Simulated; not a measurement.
The system is HfN.

```
Hf N
1.0
     0.00000    2.25600    2.25600
     2.25600    0.00000    2.25600
     2.25600    2.25600    0.00000
Hf N
1 1
Direct
  0.00000 0.00000 0.00000
  0.50000 0.50000 0.50000
```

Base run:

- Program: an electronic-structure code
- Functional: PBEsol
- Potentials or basis: all-electron LAPW, scalar-relativistic
- Cutoff: 343 eV (chosen from the basis error)
- Basis error allowed: 0.001 eV/atom
- k mesh: 10 × 10 × 10
- Occupations: fermi-dirac, width 0.05 eV
- Spin: no spin polarisation

Its results: pressure -1.9 GPa.

Problem. The run is repeated on the same cell with these changes: functional from PBEsol to r2SCAN. What comes out?

Solution. Pressure 2.6 GPa.

Cost: of two timed runs behind this, the shorter took 11 s of wall time and the longer 15 s, on one thread of Arm Neoverse V2 or Intel Xeon Platinum 8488C (Sapphire Rapids). Shared hosts; development build.
